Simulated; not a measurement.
Y and its substituted relatives

Computed with DFT r2SCAN, scalar-relativistic, plane waves, PAW. Run with 500 eV cutoff, 12×12×8 k-mesh, Gaussian smearing of 0.10 eV, no spin polarisation.

Starting point, cell and atoms relaxed:

Space group P6_3/mmc (No. 194). a = 3.682 Å, b = 3.682 Å, c = 5.697 Å, α = 90.00°, β = 90.00°, γ = 120.00°
| atom | site | symmetry | x | y | z |
| --- | --- | --- | --- | --- | --- |
| Y | 2c | -6m2 | 0.3333 | 0.6667 | 0.2500 |

Each substitution replaces an element on all its sites; cell and atoms are then relaxed within the symmetry of the start. The crystals needn't be the stable forms of their compositions. Mesh and smearing follow each crystal's size and gap, and collinear spin was kept, from parallel moments, in V alone; the others ran without spin polarisation.

With moments and this functional the run may sit in a state above the lowest one. Spin-orbit coupling is left out, which matters for the bands and energies of heavy elements. Starting moments were lost in some runs.

(1) Rank these by volume per atom, smallest first.
A. Sr (Y→Sr)
B. Cr (Y→Cr)
C. Al (Y→Al)
D. Y (the start)
E. V (Y→V)
F. Bi (Y→Bi)

## Answers

(1) B (11.68 Å³), E (13.63 Å³), C (16.01 Å³), F (31.09 Å³), D (33.45 Å³), A (57.14 Å³).

Cost: 6 of the runs behind this (r2SCAN cell relaxation; inputs of 2 atoms) took 8.1 to 29 s of wall time each (median 19 s), on one thread of AMD EPYC 9R45 (Zen 5) or Intel Xeon 6975P-C (Granite Rapids). Launch command: `dft run input.yaml --threads 1 --pin off --max-ram 2560MiB --backend cpu --events-out ev --progress --plain --runs-dir out`. The hosts were shared, and the program was a development build.
